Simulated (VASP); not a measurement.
## WO3 in VASP: convergence with ENCUT

Input of the first run (ENCUT 400 eV); the others differ in this setting and in those tied to it:

File INCAR:

```
SYSTEM = WO3
PREC = Accurate
ENCUT = 400
EDIFF = 1E-6
ISMEAR = 0
SIGMA = 0.02
LREAL = .False.
LASPH = .True.
NELM = 60
ALGO = Normal
ISIF = 2
LWAVE = .False.
LCHARG = .False.
METAGGA = R2SCAN
LMIXTAU = .True.
NBANDS = 42
```

Contents of KPOINTS:

```
regular mesh
0
Gamma
  4 4 5
  0 0 0
```

The input POSCAR:

```
WO3
1.0
    5.3031000000      0.0000000000      0.0000000000
    0.0000000000      5.3031000000      0.0000000000
    0.0000000000      0.0000000000      3.9348000000
W O
2 6
Direct
   -0.0019880000      0.4987830000      0.0657080000
    0.5014150000      0.0037640000      0.9317080000
   -0.0013940000      0.4999280000      0.5057010000
    0.5012540000     -0.0007560000      0.4953980000
    0.2453290000      0.2481120000      0.0059470000
    0.7518680000      0.2508260000     -0.0016250000
    0.7510330000      0.7564910000      0.0003370000
    0.2465420000      0.7498070000     -0.0042000000
```

Potentials or basis: VASP PAW PBE potentials, release 64 (W_sv, O_h).

Run with:

```sh
$ cat potpaw_PBE.64/W_sv/POTCAR potpaw_PBE.64/O_h/POTCAR > POTCAR
$ mpirun -np 1 vasp_std > vasp.out
```

The cell isn't the ideal one: atoms moved at random, drawn with an rms of 0.02 Å.

Hardware: 1 thread of Intel(R) Xeon(R) 6975P-C (Granite Rapids) (shared host).

| ENCUT | energy less the tightest run, at zero smearing (meV/atom) | largest force (eV/Å) | gap on the mesh (eV) | SCF cycles | CPU time (s) | peak memory (GiB) |
| --- | --- | --- | --- | --- | --- | --- |
| 400 eV | 655.62 | 1.967 | 0.752 | 20 | 210 | 0.24 |
| 500 eV | 227.82 | 1.629 | 0.851 | 22 | 330 | 0.31 |
| 600 eV | 55.30 | 1.602 | 0.921 | 23 | 460 | 0.35 |
| 700 eV | 9.39 | 1.573 | 0.958 | 23 | 580 | 0.43 |
| 800 eV | 0.11 | 1.568 | 0.955 | 23 | 740 | 0.48 |
| 900 eV | -0.10 | 1.565 | 0.956 | 21 | 960 | 0.55 |
| 1000 eV | 0.00 | 1.564 | 0.956 | 21 | 1000 | 0.63 |

Against the tightest run, the energy stays within 1 meV/atom from 800 eV on; the largest force stays within 0.005 eV/Å from 800 eV on; the gap on the mesh stays within 0.01 eV from 700 eV on. The tightest run that finished is the yardstick and may itself not be fully converged.

Caveat, for the tightest run too: the PAW data sets were made with another functional, which shifts forces and pressure a little; spin-orbit coupling is left out, which moves the levels of the heavy elements; an odd mesh through Γ misses points on the zone boundary, where band edges often lie; the cell was measured hot, at 1200 K.
